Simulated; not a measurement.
Level of theory: DFT PBE, scalar-relativistic, plane waves, PAW. All cells share a 420 eV cutoff and Γ-centred k meshes spaced about 0.3 Å⁻¹ or finer (0.25 for metals, 2π included). Collinear spin where magnetic atoms keep a moment.

A search over trial structures of MnAs gave this relaxed cell. It has ferromagnetic moments up to 2.9 μB.

```cif
data_structure
_symmetry_space_group_name_H-M 'P6_3/mmc'
_symmetry_Int_Tables_number 194
_cell_length_a 3.6562
_cell_length_b 3.6562
_cell_length_c 5.5024
_cell_angle_alpha 90.000
_cell_angle_beta 90.000
_cell_angle_gamma 120.000
_cell_volume 63.70
loop_
_atom_site_label
_atom_site_type_symbol
_atom_site_symmetry_multiplicity
_atom_site_Wyckoff_symbol
_atom_site_fract_x
_atom_site_fract_y
_atom_site_fract_z
_atom_site_occupancy
Mn1 Mn 2 a 0.00000 0.00000 0.50000 1
As1 As 2 d 0.33333 0.66667 0.75000 1
```

Question: Is it a true minimum?

Answer: As far as tested, yes. The phonons on a 2×2×1 q mesh of the computed 4-atom cell show no imaginary mode. (Phonon run: 12×12×8 k mesh, Gaussian smearing of 0.10 eV.) The optical modes at Γ run from 166 to 245 cm⁻¹, and the highest mode on the mesh lies at 262 cm⁻¹. The cell is of the nickel arsenide type. Around Mn lie 6 As at 2.52 Å and 2 Mn at 2.75 Å; As has 6 Mn at 2.52 Å. It has the structure into which a cell as deposited in COD relaxes. The phonon run warned that its eigensolver hadn't fully converged.

Phonons of metals hang on the k mesh and the smearing.

Wall time of the runs, where recorded: PBE cell relaxation (3 runs, 4 atoms), 39 to 80 s each on one thread; PBE phonon run, 3.8 min on 3 threads. They ran on AMD EPYC 9R45 (Zen 5). Launch command of the longest: `dft run input.yaml --threads 3 --pin off --max-ram 7680MiB --backend cpu --events-out ev --progress --plain --runs-dir out`. The times give a sense of scale, and aren't a controlled comparison. The hosts were shared, so the times are rough. The program was a development build.
